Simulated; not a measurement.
# SiO2: one atom moved over a plane

Aim: for SiO2, map the energy of atom 1 (Si) over a plane.

Program: an electronic-structure code. Level of theory: DFT PBE, scalar-relativistic, plane waves, PAW. These are calculated values, not measurements.

1 further run of the same task is left out (set aside as unsound or not needed). Runs told in other sessions of the task aren't counted.

## Step 1: The starting structure

Symmetry: P4_2/mnm, No. 136, tetragonal system. Conventional cell: a = 4.236 Å, b = 4.236 Å, c = 2.690 Å, α = 90.00°, β = 90.00°, γ = 90.00°. Si (site symmetry mmm) has 6 O at 1.77 to 1.84 Å in its first shell of neighbours. O (site symmetry m2m) has 3 Si at 1.77 to 1.84 Å in its first shell of neighbours.

Coordinates:

```xyz
6
Lattice="4.2361 0.0000 0.0000 0.0000 4.2361 0.0000 0.0000 0.0000 2.6905" Properties=species:S:1:pos:R:3 pbc="T T T"
Si    2.1181    2.1181    1.3452
Si    0.0000    0.0000    0.0000
O     2.9357    2.9357    0.0000
O     0.8176    3.4185    1.3452
O     1.3004    1.3004    0.0000
O     3.4185    0.8176    1.3452
```

It goes back to an entry of the Materials Project, which need not be the stable form.

This cell was relaxed beforehand with the same method: volume 8.05 Å³/atom, gap on the mesh 5.04 eV.

## Step 2: Zero of energy

The reference gives a free energy of -3547.0190 eV, pressure 0.00 GPa, largest force 0.000 eV/Å and gap on the mesh 5.04 eV. It was computed beforehand with the settings of the runs below.

## Step 3: Setting up one atom moved over a plane

Atom 1 (Si) is moved by p along (1.000, 0.000, 0.000) and q along (0.000, 0.000, 1.000) (Å), all else fixed; its images in the other cells move with it. Points alike by symmetry are run once.

## Step 4: p = -0.450, q = -0.450

input.yaml

```yaml
crystal:
  lattice:
    - [4.2361165343, 0.0, 0.0]
    - [0.0, 4.2361165343, 0.0]
    - [0.0, 0.0, 2.6904781063]
  atoms:
    - { symbol: Si, position: [0.3937706278, 0.5, 0.3327434819] }
    - { symbol: Si, position: [0.0, 0.0, 0.0] }
    - { symbol: O, position: [0.6930152167, 0.6930152167, 0.0] }
    - { symbol: O, position: [0.1930152167, 0.8069847833, 0.5] }
    - { symbol: O, position: [0.3069847833, 0.3069847833, 0.0] }
    - { symbol: O, position: [0.8069847833, 0.1930152167, 0.5] }
basis:
  ecutwfc: 420
kpoints:
  mp_grid: { grid: [6, 6, 8] }
hamiltonian:
  xc: pbe
scf:
  occupations: { method: gaussian, width: 0.05 }
output:
  forces: true
  stress: true
  eigenvalues: true
```

Run with:

```sh
> dft run input.yaml --threads 2 --pin off --max-ram 5120MiB --backend cpu --events-out ev --progress --plain --runs-dir out
```

## Step 5: At p = -0.450, q = 0.000

Changes to input.yaml since step 4:

```diff
@@ -6,3 +6,3 @@
   atoms:
-    - { symbol: Si, position: [0.3937706278, 0.5, 0.3327434819] }
+    - { symbol: Si, position: [0.3937706278, 0.5, 0.5] }
     - { symbol: Si, position: [0.0, 0.0, 0.0] }
```

## Step 6: At p = 0.000, q = -0.450

Changes to input.yaml since step 5:

```diff
@@ -6,3 +6,3 @@
   atoms:
-    - { symbol: Si, position: [0.3937706278, 0.5, 0.5] }
+    - { symbol: Si, position: [0.5, 0.5, 0.3327434819] }
     - { symbol: Si, position: [0.0, 0.0, 0.0] }
```

## Step 7: p = -0.450, q = -0.225

Changes to input.yaml since step 6:

```diff
@@ -6,3 +6,3 @@
   atoms:
-    - { symbol: Si, position: [0.5, 0.5, 0.3327434819] }
+    - { symbol: Si, position: [0.3937706278, 0.5, 0.416371741] }
     - { symbol: Si, position: [0.0, 0.0, 0.0] }
```

## Step 8: Point p = -0.225, q = -0.450

Changes to input.yaml since step 7:

```diff
@@ -6,3 +6,3 @@
   atoms:
-    - { symbol: Si, position: [0.3937706278, 0.5, 0.416371741] }
+    - { symbol: Si, position: [0.4468853139, 0.5, 0.3327434819] }
     - { symbol: Si, position: [0.0, 0.0, 0.0] }
```

## Step 9: p = -0.225, q = 0.000

Changes to input.yaml since step 8:

```diff
@@ -6,3 +6,3 @@
   atoms:
-    - { symbol: Si, position: [0.4468853139, 0.5, 0.3327434819] }
+    - { symbol: Si, position: [0.4468853139, 0.5, 0.5] }
     - { symbol: Si, position: [0.0, 0.0, 0.0] }
```

## Step 10: At p = 0.000, q = -0.225

Changes to input.yaml since step 9:

```diff
@@ -6,3 +6,3 @@
   atoms:
-    - { symbol: Si, position: [0.4468853139, 0.5, 0.5] }
+    - { symbol: Si, position: [0.5, 0.5, 0.416371741] }
     - { symbol: Si, position: [0.0, 0.0, 0.0] }
```

## Step 11: p = -0.225, q = -0.225

Changes to input.yaml since step 10:

```diff
@@ -6,3 +6,3 @@
   atoms:
-    - { symbol: Si, position: [0.5, 0.5, 0.416371741] }
+    - { symbol: Si, position: [0.4468853139, 0.5, 0.416371741] }
     - { symbol: Si, position: [0.0, 0.0, 0.0] }
```

(Steps that only read results are left out.)

What does the calculation give? Wanted: highest point; lowest point away from the origin.

As calculated:

```
                         quantity                                       value
                    highest point  7.243 eV/cell at (p, q) = (-0.450, -0.450)
lowest point away from the origin            0.565 eV/cell at (0.000, -0.225)
```

In words: The undisturbed cell is the lowest computed point. Read as harmonic, the points at ±0.225 Å give force constants of 28.38 eV/Å² along p and 22.32 eV/Å² along q: the atom moves more easily along q. The gap on the mesh runs from 2.67 to 5.04 eV over the map. Where forces pass 15 eV/Å atoms stand far too close, the PAW spheres overlap strongly and those numbers are rough.

Time and hardware: 8 of the runs behind this (PBE single point; inputs of 6 atoms) took 1 to 2.2 s of wall time each (median 1.8 s), on 2 threads of AMD EPYC 9R45 (Zen 5). The hosts were shared, and the program was a development build.
